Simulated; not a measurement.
Elastic constants of Ga2Pt at 2 GPa (stress–strain coefficients): input and output

Computed with DFT PBEsol, scalar-relativistic, plane waves, PAW.

Launched with:
```bash
dft run input.yaml --threads 1 --pin off --max-ram 3072MiB --backend cpu --events-out ev --progress --plain --runs-dir out
```

Input (bare energies are in eV):
```yaml
crystal:
  lattice:
    - [0.0, 2.9469002942, 2.9469002942]
    - [2.9469002942, 0.0, 2.9469002942]
    - [2.9469002942, 2.9469002942, 0.0]
  atoms:
    - { symbol: Ga, position: [0.25, 0.25, 0.25] }
    - { symbol: Ga, position: [0.75, 0.75, 0.75] }
    - { symbol: Pt, position: [0.0, 0.0, 0.0] }
basis:
  ecutwfc: 420
kpoints:
  mp_grid: { grid: [12, 12, 12] }
hamiltonian:
  xc: pbesol
scf:
  occupations: { method: fermi_dirac, width: 0.15 }
output:
  forces: true
  stress: true
  eigenvalues: true
elastic:
  mode: relaxed_ion
  amplitude: 0.005
  stencil: two_point
```

From the output:
```
--- Elastic constants: 2 strain directions × 2 members + reference (group order 48) ---
  dense FFT box of the reference and of every strained cell: 30×30×30
  strains applied: 11, 23; error gains: componentwise 1.00 (the most a stress slope's error grows in a printed constant), spectral 1.73 (1 for all six strains in a standard setting)
  C = ∂σ_k/∂η_j (tension-positive GPa; Voigt order 11 22 33 23 13 12):
       160.087    130.369    130.369     -0.000     -0.000      0.000
       130.369    160.087    130.369      0.000     -0.000      0.000
       130.369    130.369    160.087      0.000      0.000     -0.000
         0.000      0.000     -0.000     29.384      0.000      0.000
         0.000     -0.000      0.000     -0.000     29.384      0.000
         0.000     -0.000      0.000      0.000     -0.000     29.384
  reference stress σ⁰ (GPa):     -2.003     -2.003     -2.003     -0.000     -0.000      0.000
  C* (energy form; C + prestress term) asymmetry max|C*_kj − C*_jk| = 2.842e-14 GPa — a small one proves nothing (zero by symmetry where the batch's group is 432, −43m or m−3m); a large one is finite-difference/SCF noise where every solve ...
  moduli (Voigt/Reuss/Hill, GPa): K = 140.28/140.28/140.28   G = 23.57/21.12/22.35   E = 63.67   ν = 0.424
  mechanically stable: yes (min eigenvalue of sym C = 29.38 GPa)
  strain η (Voigt 11):  stress-route row diagonal C_11 = 160.09 GPa, energy-path curvature d²(F+E_count+ΔE)/dδ²/Ω₀ = 160.20 GPa
         δ    σ_11 (GPa) F (eV) n_scf n_hpsi n_pw
    -5.000e-3      -2.8155      -19871.9917835       9   92332   1018   relax 0 steps, max|allowed force component| 1.06e-16 eV/Å
     5.000e-3      -1.2146      -19871.9981903       7   78933   1018   relax 0 steps, max|allowed force component| 1.20e-16 eV/Å
  strain η (Voigt 23):  stress-route row diagonal C_44 = 29.38 GPa, energy-path curvature d²(F+E_count+ΔE)/dδ²/Ω₀ = 30.51 GPa
         δ    σ_23 (GPa) F (eV) n_scf n_hpsi n_pw
    -5.000e-3      -0.1469      -19871.9955053       3   89600   1018   relax 3 steps, max|allowed force component| 1.18e-6 eV/Å
     5.000e-3       0.1469      -19871.9955053       3  103679   1018   relax 2 steps, max|allowed force component| 4.34e-6 eV/Å
```

The run took 2.3 min on 1 thread of Arm Neoverse V2 (shared host), peak memory 0.61 GiB.

In a metal, frequencies and elastic constants depend on the k mesh and the smearing, soft modes and shear constants most. Spin–orbit coupling is left out, which can shift energies with elements as heavy as these.